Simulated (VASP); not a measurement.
# TaS2 (R3m) in VASP: reference runs

Aim: a first look at TaS2 with PBE, on the cell as given and on a disturbed one.

All numbers are computed with VASP 6.6.1; they aren't measurements. Logs are shortened: lines on timing, memory, paths and dates and some standing lists are left out, and cuts for length are marked.

## (1) The structure

Symmetry: R3m, No. 160, trigonal system. Conventional cell: a = 3.338 Å, b = 3.338 Å, c = 18.985 Å, α = 90.00°, β = 90.00°, γ = 120.00°. Around Ta (site symmetry 3m) lie 6 S at 2.47 Å. S (site symmetry 3m) is surrounded by 3 Ta at 2.47 Å. S (site symmetry 3m) has 3 Ta at 2.47 Å as nearest neighbours.

Measurements of this composition are mostly on another form, of space group No. 194.

## (2) Single point, PBE

INCAR reads:

```
SYSTEM = TaS2
PREC = Accurate
ENCUT = 520
EDIFF = 1E-7
ISMEAR = -1
SIGMA = 0.05
LREAL = .False.
LASPH = .True.
NELM = 100
ALGO = Normal
ISIF = 2
LWAVE = .False.
LCHARG = .True.
GGA = PE
LELF = .True.
LVHAR = .True.
NBANDS = 18
```

KPOINTS reads:

```
regular mesh
0
Gamma
  9 9 9
  0 0 0
```

POSCAR reads:

```
TaS2
1.0
    1.6688130158      0.9634896439      6.3284135830
   -1.6688130158      0.9634896439      6.3284135830
    0.0000000000     -1.9269792878      6.3284135830
Ta S
1 2
Direct
    0.1667489900      0.1667489900      0.1667489900
    0.4184459300      0.4184459300      0.4184459300
    0.5818050800      0.5818050800      0.5818050800
```

Potentials or basis: VASP PAW PBE potentials, release 64 (Ta_pv, S).

The run is started by

```
cat potpaw_PBE.64/Ta_pv/POTCAR potpaw_PBE.64/S/POTCAR > POTCAR
mpirun -np 1 vasp_std > vasp.out
```

OUTCAR:

```text
SYSTEM = TaS2
   PREC = Accurate
   ENCUT = 520
   EDIFF = 1E-7
   ISMEAR = -1
   LREAL = .False.
   LASPH = .True.
   NELM = 100
   ISIF = 2
   GGA = PE

 ion  position               nearest neighbor table
   1  0.167  0.167  0.167-   2 2.47   2 2.47   2 2.47   3 2.47   3 2.47   3 2.47
   2  0.418  0.418  0.418-   1 2.47   1 2.47   1 2.47
   3  0.582  0.582  0.582-   1 2.47   1 2.47   1 2.47

  LATTYP: Found a trigonal (rhomboedric) cell.
 ALAT       =     6.6152904436
 COS(alpha) =     0.8727237066

  Lattice vectors:

 A1 = (   1.6688130158,   0.9634896439,   6.3284135830)
 A2 = (  -1.6688130158,   0.9634896439,   6.3284135830)
 A3 = (   0.0000000000,  -1.9269792878,   6.3284135830)

Analysis of symmetry for initial positions (statically):
=====================================================================
 Subroutine PRICEL returns:
 Original cell was already a primitive cell.

 Routine SETGRP: Setting up the symmetry group for a
 trigonal (rhombohedral) supercell.

 Subroutine GETGRP returns: Found  6 space group operations
 (whereof  6 operations were pure point group operations)
 out of a pool of 12 trial point group operations.

The static configuration has the point symmetry C_3v.

Analysis of symmetry for dynamics (positions and initial velocities):
=====================================================================
 Subroutine PRICEL returns:
 Original cell was already a primitive cell.

 Routine SETGRP: Setting up the symmetry group for a
 trigonal (rhombohedral) supercell.

 Subroutine GETGRP returns: Found  6 space group operations
 (whereof  6 operations were pure point group operations)
 out of a pool of 12 trial point group operations.

The dynamic configuration has the point symmetry C_3v.

 Subroutine INISYM returns: Found  6 space group operations
 (whereof  6 operations are pure point group operations),
 and found     1 'primitive' translations

----------------------------------------------------------------------------------------

                                     Primitive cell

  volume of cell :      61.0521

  direct lattice vectors                    reciprocal lattice vectors
     1.668813016  0.963489644  6.328413583     0.299614154  0.172982312  0.052672495
    -1.668813016  0.963489644  6.328413583    -0.299614154  0.172982312  0.052672495
     0.000000000 -1.926979288  6.328413583     0.000000000 -0.345964625  0.052672495

[... 84 lines left out ...]
   NELM   =    100;   NELMIN=  2; NELMDL= -5     # of ELM steps
   EDIFF  = 0.1E-06   stopping-criterion for ELM
   LREAL  =      F    real-space projection
   EDIFFG = 0.1E-05   stopping-criterion for IOM
   NSW    =      0    number of steps for IOM
   IBRION =     -1    ionic relax: 0-MD 1-quasi-New 2-CG
   NFREE  =      0    steps in history (QN), initial steepest desc. (CG)
   ISIF   =      2    stress and relaxation
   ISYM   =      2    0-nonsym 1-usesym 2-fastsym
   POTIM  = 0.5000    time-step for ionic-motion
   TEBEG  =    0.0;   TEEND  =   0.0 temperature during run
   PSTRESS=    0.0 pullay stress
   NELECT =      23.0000    total number of electrons
   NUPDOWN=      -1.0000    fix difference up-down
   EMIN   =  10.00;   EMAX   =-10.00  energy-range for DOS
   EFERMI =   0.00;   METHOD = LEGACY
   ISMEAR =    -1;   SIGMA  =   0.05  broadening in eV -4-tet -1-fermi 0-gaus
   EFERMI_NEDOS =   21; number of points for ismear=-14 and -15
   IALGO  =     38    algorithm
   IMIX   =      4    mixing-type and parameters
     AMIX     =   0.40;   BMIX     =  1.00
     AMIX_MAG =   1.60;   BMIX_MAG =  1.00
  volume/ion in A,a.u.               =      20.35       137.33
  Fermi-wavevector in a.u.,A,eV,Ry     =   1.182362  2.234340 19.020674  1.397980
  Thomas-Fermi vector in A             =   2.318618
   LORBIT       =      0    0 simple, 1 ext, 2 COOP (PROOUT), +10 PAW based schemes
   GGA     = PE    functional components
   LHFCALC =     F    Hartree Fock is set to
   AEXX    =    0.0000 exact exchange contribution
   IVDW    =     0    specifies the selected vdW correction
   LEPSILON=     F    determine dielectric tensor
   LRPA    =     F    only Hartree local field effects (RPA)
 non-spin polarized calculation
  energy-cutoff  :      520.00
  volume of cell :       61.05
 maximum number of plane-waves:      1667
 NGX is ok and might be reduce to    50
   NGX = 25   NGY = 25   NGZ = 25

 number of electron      23.0000001 magnetization

 Free energy of the ion-electron system (eV)
  ---------------------------------------------------
  ext. energy  EPLUGINS =         0.00000000
  ---------------------------------------------------
  free energy    TOTEN  =       -23.22234005 eV

  energy without entropy =      -23.20308162  energy(sigma->0) =      -23.21271084

 E-fermi :   4.1619     XC(G=0): -10.1246

 val. band max:        4.1554154261   @ k =  -0.3333   0.2222   0.1111
 cond. band min:       4.1818859113   @ k =  -0.2222   0.3333   0.2222
 fundamental gap:      0.0264704852
 Fermi energy:         4.1619121676

 k-point     1 :       0.0000    0.0000    0.0000
  band No.  band energies     occupation
      1     -30.3580      2.00000
      2     -30.2496      2.00000
      3     -30.2496      2.00000
      4      -9.9591      2.00000
      5      -8.1494      2.00000
      6      -1.8297      2.00000
[... 481 lines left out ...]
      5      -7.8560      2.00000
      6      -1.4687      2.00000
[... 10 lines left out ...]
     17      10.2265      0.00000
     18      11.8560      0.00000

 [... further k-points ...]

------------------------ aborting loop because EDIFF is reached ----------------------------------------

  FORCE on cell =-STRESS in cart. coord.  units (eV):
  Direction    XX          YY          ZZ          XY          YZ          ZX
  --------------------------------------------------------------------------------------
  -------------------------------------------------------------------------------------
  Total        0.3143775      0.3143775      0.9567733      0.0000000     -0.0000000     -0.0000000
  in kB        8.2501389      8.2501389     25.1083870      0.0000000     -0.0000000     -0.0000000
  external PRESSURE =      13.8695550 kB  Pullay stress =       0.0000000 kB

 VOLUME and BASIS-vectors are now :
 -----------------------------------------------------------------------------
  energy-cutoff  :      520.00
  volume of cell :       61.05
      direct lattice vectors                 reciprocal lattice vectors
     1.668813016  0.963489644  6.328413583     0.299614154  0.172982312  0.052672495
    -1.668813016  0.963489644  6.328413583    -0.299614154  0.172982312  0.052672495
     0.000000000 -1.926979288  6.328413583     0.000000000 -0.345964625  0.052672495

 POSITION                                       TOTAL-FORCE (eV/Angst)
 -----------------------------------------------------------------------------------
      0.00000      0.00000      3.16577         0.000000      0.000000     -0.003557
      0.00000      0.00000      7.94430         0.000000     -0.000000     -0.184529
      0.00000      0.00000     11.04571         0.000000     -0.000000      0.188086
 -----------------------------------------------------------------------------------
    total drift:                                0.000000      0.000000     -0.000122

  FREE ENERGIE OF THE ION-ELECTRON SYSTEM (eV)
  ---------------------------------------------------
  free  energy   TOTEN  =       -23.2223400522 eV

  energy  without entropy=      -23.2030816188  energy(sigma->0) =      -23.21271084
```

stdout:

```text
POSCAR found type information on POSCAR TaS
 POSCAR found :  2 types and       3 ions
 scaLAPACK will be used
 LDA part: xc-table for (Slater+PW92), standard interpolation
 POSCAR, INCAR and KPOINTS ok, starting setup
 FFT: planning ... GRIDC
 FFT: planning ... GRID_SOFT
 FFT: planning ... GRID
 WAVECAR not read
 entering main loop
```

Wall time 3.3 min (1 thread of AMD EPYC 9R45 (Zen 5), shared host); peak memory 0.34 GiB.

Results:

| Quantity | Value |
| --- | --- |
| Free energy | -23.2223 eV |
| Pressure | 1.4 GPa |
| Largest force | 0.188 eV/Å |
| Band gap on the k mesh | none (metal or under the smearing width) |

Forces in eV/Å, atoms in the order of the input:
```
Ta   0.000  0.000 -0.004
S    0.000  0.000 -0.185
S    0.000  0.000  0.188
```

## (3) Single point, PBE (atoms moved at random, drawn with an rms of 0.05 Å)

INCAR reads:

```
SYSTEM = TaS2
PREC = Accurate
ENCUT = 520
EDIFF = 1E-7
ISMEAR = -1
SIGMA = 0.05
LREAL = .FALSE.
LASPH = .TRUE.
NELM = 80
ALGO = Normal
ISIF = 2
LWAVE = .FALSE.
LCHARG = .FALSE.
GGA = PE
NBANDS = 18
```

KPOINTS reads:

```
regular mesh
0
G
  9 9 9
  0 0 0
```

POSCAR reads:

```
TaS2
1.0
    1.6688130158      0.9634896439      6.3284135830
   -1.6688130158      0.9634896439      6.3284135830
    0.0000000000     -1.9269792878      6.3284135830
Ta S
1 2
Direct
    0.1636500000      0.1669410000      0.1693490000
    0.4327730000      0.4137000000      0.4105220000
    0.5790020000      0.5693780000      0.5962700000
```

Potentials or basis: VASP PAW PBE potentials, release 64 (Ta_pv, S).

The run is started by

```
cat potpaw_PBE.64/Ta_pv/POTCAR potpaw_PBE.64/S/POTCAR > POTCAR
mpirun -np 1 vasp_std > vasp.out
```

Wall time 14 min (1 thread of AMD EPYC 9R45 (Zen 5), shared host); peak memory 0.59 GiB.

The run converged. Its results:

| Quantity | Value |
| --- | --- |
| Free energy | -23.2046 eV |
| Pressure | 2.1 GPa |
| Largest force | 0.519 eV/Å |
| Band gap on the k mesh | none (metal or under the smearing width) |

Forces on the atoms (eV/Å):
```
Ta   0.426 -0.036  0.104
S   -0.277 -0.190 -0.396
S   -0.150  0.225  0.293
```

Stress tensor (GPa, compression positive):
```
1.26 0.41 0.50
0.41 1.34 1.63
0.50 1.63 3.74
```

Levels at points of the mesh, in eV from the Fermi level:
```csv
k point,band 9,band 10,band 11,band 12,band 13,band 14,band 15,band 16
"(0.00, 0.00, 0.00)",-1.52,-1.28,-0.50,0.78,3.05,3.30,3.42,3.54
```

The run has no spin-orbit coupling, so splittings on Ta are missing.
